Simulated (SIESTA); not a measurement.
A run of SIESTA 5.4.2 is set up as follows.

ZrO2.fdf

```
SystemName                      ZrO2
SystemLabel                     ZrO2
NumberOfSpecies                 2
NumberOfAtoms                   12
%block ChemicalSpeciesLabel
  1  40 Zr
  2   8 O
%endblock ChemicalSpeciesLabel

LatticeConstant                 1.0 Ang
%block LatticeVectors
     5.1487000000     0.0000000000     0.0000000000
     0.0000000000     5.2023000000     0.0000000000
    -0.8477618041     0.0000000000     5.2551587544
%endblock LatticeVectors
AtomicCoordinatesFormat         Fractional
%block AtomicCoordinatesAndAtomicSpecies
     0.2762000000     0.4603000000     0.7090000000  1  Zr
     0.7238000000     0.9603000000     0.7910000000  1  Zr
     0.7238000000     0.5397000000     0.2910000000  1  Zr
     0.2762000000     0.0397000000     0.2090000000  1  Zr
     0.0694000000     0.1685000000     0.8463000000  2  O
     0.9306000000     0.6685000000     0.6537000000  2  O
     0.9306000000     0.8315000000     0.1537000000  2  O
     0.0694000000     0.3315000000     0.3463000000  2  O
     0.4490000000     0.7441000000     0.9792000000  2  O
     0.5510000000     0.2441000000     0.5208000000  2  O
     0.5510000000     0.2559000000     0.0208000000  2  O
     0.4490000000     0.7559000000     0.4792000000  2  O
%endblock AtomicCoordinatesAndAtomicSpecies

%block kgrid.MonkhorstPack
    5   0   0  0.0
    0   5   0  0.0
    0   0   5  0.0
%endblock kgrid.MonkhorstPack
XC.Functional                   GGA
XC.Authors                      PBE
PAO.BasisSize                   DZP
PAO.EnergyShift                 0.003 Ry
Mesh.Cutoff                     800 Ry
OccupationFunction              FD
ElectronicTemperature           0.05 eV
MaxSCFIterations                120
SCF.MustConverge                false
SCF.Mixer.Method                Pulay
SCF.Mixer.Weight                0.25
SCF.Mixer.History               8
SCF.DM.Tolerance                5.0e-05
SCF.H.Tolerance                 1.0e-03 eV
WriteForces                     true
Charge.Mulliken                 end
BandLinesScale                  ReciprocalLatticeVectors
%block BandLines
    1    0.000000   0.000000   0.000000  \Gamma
    9    0.000000   0.000000   0.500000  Y
    8   -0.433986   0.000000   0.571458  H
    2   -0.500000   0.000000   0.500000  C
   10   -0.500000   0.500000   0.500000  E
    2   -0.566014   0.500000   0.428542  M1
    8   -0.500000   0.500000   0.000000  A
   10   -0.500000   0.000000   0.000000  X
    8   -0.566014   0.000000   0.428542  H1
    1   -0.433986   0.500000   0.571458  M
    8    0.000000   0.500000   0.500000  D
    9    0.000000   0.500000   0.000000  Z
    1    0.000000   0.000000   0.500000  Y
   10    0.000000   0.500000   0.500000  D
%endblock BandLines
%block PAO.Basis
  Zr 5
  n=4 0 2
    3.497 0.000
  n=5 0 2
    9.041 0.000
  n=4 1 2
    4.057 0.000
  n=5 1 1
    9.041
  n=4 2 2
    7.356 0.000
%endblock PAO.Basis
```

Potentials or basis: PseudoDojo 0.4 standard (PBE files), DZP (energy shift 0.003 Ry; two zetas on semicore shells).

Launch:

```bash
$ siesta ZrO2.fdf > ZrO2.out 2>&1
```

Task: Estimate the band gap on the k mesh.

Result: 3.48 eV, indirect (least direct gap 3.55 eV).

Task: Predict the band gap along the path.

Result: 3.46 eV, indirect (least direct gap 3.52 eV).

Stress tensor (GPa, compression positive):
```
10.77  0.00  0.07
 0.00 10.94  0.00
 0.07  0.00  9.70
```

Caveat: the basis of atomic orbitals isn't converged, which shifts pressures, moduli and gaps.

**Measured values to compare with.**

“The Role of Oxygen Vacancies in Phase Transition and the Optical Absorption Properties within Nanocrystalline ZrO2”, 2024, pmc:11173411 quotes, for a bulk crystal of ZrO2: band gap 5.83 eV (direct).

Measured direct gap of ZrO2: 5.83 eV (direct; quoted in “The Role of Oxygen Vacancies in Phase Transition and the Optical Absorption Properties within Nanocrystalline ZrO2”, 2024, pmc:11173411). This calculation gives 3.52 eV (-2.31 eV). Spin-orbit coupling on Zr is left out. The value is that of PBE in an atomic basis (PseudoDojo 0.4 standard (PBE files), DZP (energy shift 0.003 Ry; two zetas on semicore shells)), whose error adds to the functional's,, without temperature or zero-point motion. Semilocal functionals fall short of measured gaps as a rule.

Cost: the PBE band structure behind this (12 atoms in its input) needed 3.2 min of wall time on one thread of Intel Xeon 6975P-C (Granite Rapids). The host was shared with other jobs, which can slow a run.
